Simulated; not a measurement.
# NbRu3 (Pm-3m): convergence with wavefunction cutoff

Aim: find how far wavefunction cutoff must go before the results for NbRu3 settle, at r2SCAN. This setting moves, with any that are tied to it; all else stays.

All numbers are computed with an electronic-structure code; they aren't measurements. Logs are shortened: lines on timing, memory, paths and dates and some standing lists are left out, and cuts for length are marked.

## 1. The structure

Symmetry: Pm-3m, No. 221, cubic system. The conventional cell has a = 3.885 Å, b = 3.885 Å, c = 3.885 Å, α = 90.00°, β = 90.00°, γ = 90.00°. Ru (site symmetry 4/mmm) has 8 Ru at 2.75 Å and 4 Nb at 2.75 Å as nearest neighbours. Nb (site symmetry m-3m) is surrounded by 12 Ru at 2.75 Å.

The cell comes from a database or a generator and needn't be the stable form of this composition.

## 2. With wavefunction cutoff 200 eV

Input file input.yaml:

```yaml
crystal:
  lattice:
    - [3.88511099, 0.0, 0.0]
    - [0.0, 3.88511099, 0.0]
    - [0.0, 0.0, 3.88511099]
  atoms:
    - { symbol: Ru, position: [0.5, 0.0, 0.5] }
    - { symbol: Ru, position: [0.5, 0.5, 0.0] }
    - { symbol: Ru, position: [0.0, 0.5, 0.5] }
    - { symbol: Nb, position: [0.0, 0.0, 0.0] }
hamiltonian:
  xc: r2scan
  pseudopotentials: { kind: paw }
kpoints:
  mp_grid: { grid: [6, 6, 6] }
scf:
  occupations: { method: gaussian, width: 0.05 }
output:
  forces: true
  stress: true
  eigenvalues: true
basis:
  ecutwfc: "200 eV"
```

Potentials or basis: built-in PAW.

Command:

```sh
> dft run input.yaml --threads 2 --pin off --max-ram 5632MiB --backend cpu --events-out ev --progress --plain --runs-dir out
```

Wall time 1.4 s (2 threads of Arm Neoverse V1, shared host); peak memory 0.3 GiB.

Results:

```
Free energy            : -22204.4741 eV
Pressure               : 6.4 GPa
Band gap on the k mesh : none (metal or under the smearing width)
```

## 3. With wavefunction cutoff 250 eV

input.yaml: that of step 2 with these lines changed.

```diff
@@ -22,2 +22,2 @@
 basis:
-  ecutwfc: "200 eV"
+  ecutwfc: "250 eV"
```

Potentials or basis: built-in PAW.

Command:

```sh
> dft run input.yaml --threads 2 --pin off --max-ram 5632MiB --backend cpu --events-out ev --progress --plain --runs-dir out
```

Run time: 1.6 s. Hardware: 2 threads of Arm Neoverse V1, shared host; peak memory 0.35 GiB.

Results:

```yaml
Free_energy: -22231.8658 eV
Pressure: 1.6 GPa
Band_gap_on_the_k_mesh: none (metal or under the smearing width)
```

## 4. With wavefunction cutoff 300 eV

input.yaml: that of step 3 with these lines changed.

```diff
@@ -22,2 +22,2 @@
 basis:
-  ecutwfc: "250 eV"
+  ecutwfc: "300 eV"
```

Command:

```sh
> dft run input.yaml --threads 2 --pin off --max-ram 5632MiB --backend cpu --events-out ev --progress --plain --runs-dir out
```

Run time: 1.7 s. Hardware: 2 threads of Arm Neoverse V1, shared host; peak memory 0.36 GiB.

Results:

```
Free energy            : -22235.7506 eV
Pressure               : -4.5 GPa
Band gap on the k mesh : none (metal or under the smearing width)
```

## 5. With wavefunction cutoff 350 eV

input.yaml: that of step 4 with these lines changed.

```diff
@@ -22,2 +22,2 @@
 basis:
-  ecutwfc: "300 eV"
+  ecutwfc: "350 eV"
```

Command:

```sh
> dft run input.yaml --threads 2 --pin off --max-ram 5632MiB --backend cpu --events-out ev --progress --plain --runs-dir out
```

Wall time 1.9 s (2 threads of Arm Neoverse V1, shared host); peak memory 0.37 GiB.

Results:

| Quantity | Value |
| --- | --- |
| Free energy | -22236.2394 eV |
| Pressure | -3.1 GPa |
| Band gap on the k mesh | none (metal or under the smearing width) |

## 6. With wavefunction cutoff 400 eV

input.yaml: that of step 5 with these lines changed.

```diff
@@ -22,2 +22,2 @@
 basis:
-  ecutwfc: "350 eV"
+  ecutwfc: "400 eV"
```

Potentials or basis: built-in PAW.

Command:

```sh
> dft run input.yaml --threads 2 --pin off --max-ram 5632MiB --backend cpu --events-out ev --progress --plain --runs-dir out
```

It took 2.6 s on 2 threads of Arm Neoverse V1, shared host; peak memory 0.41 GiB.

It converged, with:

| Quantity | Value |
| --- | --- |
| Free energy | -22236.2839 eV |
| Pressure | -3.0 GPa |
| Band gap on the k mesh | none (metal or under the smearing width) |

## 7. With wavefunction cutoff 450 eV

input.yaml: that of step 6 with these lines changed.

```diff
@@ -22,2 +22,2 @@
 basis:
-  ecutwfc: "400 eV"
+  ecutwfc: "450 eV"
```

Command:

```sh
> dft run input.yaml --threads 2 --pin off --max-ram 5632MiB --backend cpu --events-out ev --progress --plain --runs-dir out
```

Wall time 3 s (2 threads of Arm Neoverse V1, shared host); peak memory 0.42 GiB.

Results (log left out):

- Free energy: -22236.2926 eV
- Pressure: -3.0 GPa
- Band gap on the k mesh: none (metal or under the smearing width)

## 8. With wavefunction cutoff 500 eV

input.yaml: that of step 7 with these lines changed.

```diff
@@ -22,2 +22,2 @@
 basis:
-  ecutwfc: "450 eV"
+  ecutwfc: "500 eV"
```

Command:

```sh
> dft run input.yaml --threads 2 --pin off --max-ram 5632MiB --backend cpu --events-out ev --progress --plain --runs-dir out
```

It took 3.2 s on 2 threads of Arm Neoverse V1, shared host; peak memory 0.46 GiB.

It converged, with:

```
Free energy            : -22236.2998 eV
Pressure               : -3.0 GPa
Band gap on the k mesh : none (metal or under the smearing width)
```

## 9. With wavefunction cutoff 600 eV

input.yaml: that of step 8 with these lines changed.

```diff
@@ -22,2 +22,2 @@
 basis:
-  ecutwfc: "500 eV"
+  ecutwfc: "600 eV"
```

Potentials or basis: built-in PAW.

Command:

```sh
> dft run input.yaml --threads 2 --pin off --max-ram 5632MiB --backend cpu --events-out ev --progress --plain --runs-dir out
```

It took 3.8 s on 2 threads of Arm Neoverse V1, shared host; peak memory 0.51 GiB.

Results (log left out):

```
Free energy            : -22236.3073 eV
Pressure               : -3.0 GPa
Band gap on the k mesh : none (metal or under the smearing width)
```

## 10. With wavefunction cutoff 800 eV

input.yaml: that of step 9 with these lines changed.

```diff
@@ -22,2 +22,2 @@
 basis:
-  ecutwfc: "600 eV"
+  ecutwfc: "800 eV"
```

Potentials or basis: built-in PAW.

Command:

```sh
> dft run input.yaml --threads 2 --pin off --max-ram 5632MiB --backend cpu --events-out ev --progress --plain --runs-dir out
```

Output:

```text
Warning: RAYON_NUM_THREADS=2 ignored (pool sized by the plan → 2); use --threads N
Engine: dft, aarch64-unknown-linux-gnu
Pseudopotentials: kind: paw
Pseudopotential: Ru, paw, valence charge 16, recommended cutoff 500 eV (meta_gga), Ru.paw
Pseudopotential: Nb, paw, valence charge 13, recommended cutoff 500 eV (meta_gga), Nb.paw
Functional definition: r2SCAN
  parameter k0 = 0.174
  parameter k1 = 0.065
  parameter a1 = 4.9479
  exchange = r2scan_x(k0 = k0, k1 = k1, a1 = a1)
  correlation = r2scan_c
Crystal: 4 atoms, lattice volume = 58.642 Å³
Basis set: ecut = 800 eV, 2969 PW (Γ), exchange–correlation on 144×144×144 points (64 copies of the dense FFT grid, shifted against one another)
Bands: 37, of which v1, the nominal top of the filled ones, is band 31 counted from 1 (30 counted from 0)
Symmetry: 48 space group operations
Space group: Pm-3m (ITA 221), of the structure as read, at distance tolerance 3.9e-5 Å
k-points: 20 of 216
Non-local potential: Ru, projectors of the file, l = 0: 3, l = 1: 2, l = 2: 2, l = 3: 1
Non-local potential: Nb, projectors of the file, l = 0: 3, l = 1: 2, l = 2: 2, l = 3: 1
PAW form: soft (Blöchl's): semilocal exchange-correlation on the pseudo side does not see the compensation charge
PAW frozen core: Ru, regenerated for the run's functional (the file was generated under x = pbe(κ = 0.804, μ = 0.2195149727645171), c = pbe(β = 0.06672455060314922))
[... 19 lines left out ...]
Internal energy: -22236.304712 eV  (E = F + TS)
E sigma→0 (E₀):  -22236.308652 eV
Entropy (-TS):   -0.007882 eV (-1.970 meV/atom)
Fermi energy:    21.503124 eV
--- Per-component energies (eV) ---
  E_band       = -310.076220
  E_kinetic    = 1937.759374
  E_local      = -4642.167299  (includes V_loc(G=0)·N_el)
  E_nonlocal   = 1147.530806
  E_hartree    = 1503.816841
  E_xc         = -722.853795
  E_vxc        = -1038.308874  (∫ρ·V_xc dr)
  E_paw        = -13527.107913  (= ΣΔE_a)
  E_vpaw       = -793.976303  (= ΣTr[D̂ρ^β])
  E_aug_tail   = 0.000152  (compensation charges beyond the density's cutoff)
  E_vtau       = 71.448264  (kinetic-family band-sum trace: ∫τ·v_τ [+ j·A + Jᵃ·Aᵃ] dr)
  E_ewald      = -7932.157579
  E_core_change = -1.125298  (= ΣΔE_core)
  E_smearing   = -0.007882  (= −TS)
  E_closure    = -0.000000  (closes the sum)
  Σ components = -22236.312593   (vs F -22236.312593, Δ=0.00e0)
--- Forces (eV/Å), atoms counted from 1 ---
  atom   1  Ru     0.00000000    -0.00000000    -0.00000000
  atom   2  Ru     0.00000000     0.00000000     0.00000000
  atom   3  Ru     0.00000000    -0.00000000     0.00000000
  atom   4  Nb    -0.00000000     0.00000000     0.00000000
  max |Σ_I F_I| component: 7.36e-29 eV/Å
--- Stress (GPa, compression-positive) ---
       -2.974280       0.000000       0.000000
        0.000000      -2.974280       0.000000
       -0.000000       0.000000      -2.974280
  P = ⅓ Tr σ = -2.9743 GPa (-29.743 kbar)
--- Band table (eV; the first three rows and the last of 20) ---
  k-point 0: bands = ["-53.1587", "-53.0124", "-53.0124", "-35.1204", "-22.6316", "-22.6316", "-22.6316", "-22.2144", "-22.2144", "-22.2144", "-22.0254", "-22.0254", "-22.0254", "-10.4500", "-10.4500", "-10.4500", "13.9773", "15.6237", "15.6237", "15.7529", "16.1962", "16.1962", "16.1962", "19.6326", "19.6326", "19.6326", "21.9586", "21.9586", "23.3601", "23.8500", "23.8500", "23.8500", "25.2895", "25.2895", "25.5925", "25.5925", "25.5925"]
  k-point 1: bands = ["-53.1500", "-53.0210", "-53.0123", "-35.1211", "-22.6081", "-22.6081", "-22.5918", "-22.2226", "-22.2226", "-22.2174", "-22.0668", "-22.0408", "-22.0408", "-10.4736", "-10.4560", "-10.4560", "14.3772", "15.8795", "15.9316", "16.0147", "16.3719", "16.4855", "16.4855", "19.3323", "19.8339", "19.8339", "21.6305", "22.0166", "22.4871", "22.4871", "22.9944", "23.8511", "24.0479", "24.7513", "24.7513", "24.9930", "25.2193"]
  k-point 2: bands = ["-53.1276", "-53.0433", "-53.0121", "-35.1224", "-22.5517", "-22.5517", "-22.4825", "-22.2505", "-22.2505", "-22.2234", "-22.1792", "-22.0696", "-22.0696", "-10.5206", "-10.4680", "-10.4680", "15.4301", "16.4178", "16.6787", "16.7058", "16.8721", "17.3281", "17.3281", "18.5942", "20.1535", "20.1535", "20.7658", "20.7658", "20.8615", "21.8089", "21.8936", "22.3400", "23.4663", "23.4663", "23.8534", "24.1662", "24.5021"]
  k-point 19: bands = ["-53.0601", "-53.0601", "-53.0601", "-35.1166", "-22.8513", "-22.5597", "-22.5597", "-22.5597", "-22.0755", "-22.0755", "-22.0066", "-22.0066", "-22.0066", "-10.4745", "-10.4745", "-10.4745", "15.9199", "15.9199", "15.9199", "16.1863", "19.1576", "19.1576", "19.1576", "19.5446", "19.5446", "19.5446", "19.9698", "19.9698", "22.5188", "23.0889", "23.0889", "23.0889", "23.3832", "23.3832", "23.3832", "25.0594", "25.0594"]
```

Wall time 5.6 s (2 threads of Arm Neoverse V1, shared host); peak memory 0.6 GiB.

What came out:

- Free energy: -22236.3126 eV
- Pressure: -3.0 GPa
- Band gap on the k mesh: none (metal or under the smearing width)

## 11. The series at a glance

```
wavefunction cutoff  energy less the tightest run, at zero smearing (meV/atom)  pressure (GPa)  SCF cycles  CPU time (s)  peak memory (GiB)
             200 eV                                                    7959.89            6.40          10           2.5                0.3
             250 eV                                                    1111.85            1.62           7             3               0.35
             300 eV                                                     140.56           -4.47           7           3.2               0.36
             350 eV                                                      18.31           -3.14           7           3.5               0.37
             400 eV                                                       7.18           -3.01           7             5               0.41
             450 eV                                                       5.00           -3.00           7           5.7               0.42
             500 eV                                                       3.20           -2.97           7           6.2               0.46
             600 eV                                                       1.32           -2.95           7           7.3               0.51
             800 eV                                                       0.00           -2.97           7            11                0.6
```

Against the tightest run, the pressure stays within 0.1 GPa from 400 eV on. Not settled before the last step: the energy (to 1 meV/atom). The tightest run that finished is the yardstick and may itself not be fully converged.

Caveats: the PAW data sets come from PBE, with cores solved anew for the run's functional, which leaves a small shift of forces and pressure.
